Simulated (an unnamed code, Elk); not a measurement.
# Deep levels in CaO

```xyz
2
Lattice="0.0000 2.4490 2.4490 2.4490 0.0000 2.4490 2.4490 2.4490 0.0000" Properties=species:S:1:pos:R:3 pbc="T T T"
Ca    0.0000    0.0000    0.0000
O     2.4490    2.4490    2.4490
```

Atom numbers follow the list: Ca1, O2.

The geometry is COD entry 9006719, unchecked; take it as a test cell. It was measured hot, at 1427 K.

Theory: Elk 11.2.3 with local patches, DFT, PBE, all-electron APW+lo, Dirac cores, scalar-relativistic bands.

Numerical set-up: a Γ-centred 10×10×10 k mesh, Fermi–Dirac smearing of 0.0272 eV, R·Kmax = 8 on the mean sphere radius, lmax = 10, no spin polarisation; local orbitals for empty d or f shells were added to the species files; the unnamed code's LAPW agrees with Elk's plain run of this crystal within 0.15 eV in the gap (where the two part, Elk's levels and gaps are left out).

Levels are Kohn–Sham eigenvalues in eV below the valence-band top. Cores are solved by the Dirac equation on point nuclei, without Breit or QED terms; the bands are scalar-relativistic. These are initial-state values: measured binding energies are usually larger (except deep s levels of the heaviest atoms), while splittings and shifts carry over better.

O2 (sphere radius 1.80 bohr, 7.66 e inside): 1s 503.27

(1) List the core levels of Ca1.

(2) What are the spin–orbit splittings of the core shells of Ca1?

Answers

(1) 1s 3939.4, 2s 404.69, 2p1/2 327.53, 2p3/2 323.84.

(2) 2p 3.7 eV.

Wall-clock with 2 atoms in the input: unnamed code, 3.4 s on one thread (processor not recorded); time covers all that its run computed. Some hosts were shared with other jobs. The unnamed code was a development build.
